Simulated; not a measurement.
**Field gradients at the nuclei in La3Cu3Bi4**

The cell is a computed structure from the Materials Project (it need not be an observed phase), taken as it stands.

```
La Cu Bi
1.0
    -5.04137    5.04137    5.04137
     5.04137   -5.04137    5.04137
     5.04137    5.04137   -5.04137
La Cu Bi
6 6 8
Direct
  0.87500 0.25000 0.12500
  0.62500 0.75000 0.37500
  0.25000 0.12500 0.87500
  0.75000 0.37500 0.62500
  0.12500 0.87500 0.25000
  0.37500 0.62500 0.75000
  0.37500 0.25000 0.62500
  0.12500 0.75000 0.87500
  0.25000 0.62500 0.37500
  0.75000 0.87500 0.12500
  0.62500 0.37500 0.25000
  0.87500 0.12500 0.75000
  0.66031 0.50000 0.00000
  0.50000 0.00000 0.66031
  0.00000 0.66031 0.50000
  0.83969 0.83969 0.83969
  0.50000 0.00000 0.16031
  0.16031 0.50000 0.00000
  0.00000 0.16031 0.50000
  0.33969 0.33969 0.33969
```

Atoms are numbered from 1 in the order listed; like atoms form one site, named after its first atom.

The numbers come from a DFT calculation (PBE, plane waves and PAW, scalar-relativistic, 420 eV cutoff, Γ-centred 4×4×4 k-points, Fermi–Dirac smearing 0.02 eV).

C_Q = eQV_zz/h, which is 24.18 MHz for Q = 1 b and V_zz = 10²¹ V/m²; η = (V_xx − V_yy)/V_zz.

¹³⁹La: I = 7/2, Q = 206.0 mb; 65Cu: I = 3/2, Q = -204.0 mb; Bi-209: I = 9/2, Q = -516.0 mb. Q values from Pyykkö, Mol. Phys. 116, 1328 (2018).

```json
{"site": "La", "atoms (order as listed)": "1, 2, 3, 4, 5, 6", "first shell": "4 Cu at 3.09 Å, 8 Bi at 3.46–3.52 Å", "V_zz (10²¹ V/m²)": "4.55", "η": "0.00", "C_Q (MHz)": "22.7"}
{"site": "Cu", "atoms (order as listed)": "7, 8, 9, 10, 11, 12", "first shell": "4 Bi at 2.80 Å, 4 La at 3.09 Å", "V_zz (10²¹ V/m²)": "-0.58", "η": "0.00", "C_Q (MHz)": "2.86"}
{"site": "Bi", "atoms (order as listed)": "13, 14, 15, 16, 17, 18, …", "first shell": "3 Cu at 2.80 Å", "V_zz (10²¹ V/m²)": "-35.6", "η": "0.00", "C_Q (MHz)": "444"}
```

An axis of threefold or higher order runs through La, Cu and Bi, so V_zz lies along it and η is zero.

Spin–orbit coupling is left out, which by the program's warning shifts gradients at and beside heavy atoms such as Bi by some per cent, and by up to a factor of two. With a gap of 0.3 eV on this mesh, small gradients can still move by 0.1 × 10²¹ V/m² or more as the k-mesh gets denser.

Time and hardware: the run behind this (20 atoms in its input) took 2 min (wall time) on one thread of Intel Xeon Platinum 8375C (Ice Lake). Command: `dft run input.yaml --threads 1 --pin off --max-ram 2560MiB --backend cpu --events-out ev --progress --plain --runs-dir out`. The host was shared, and the program was a development build.
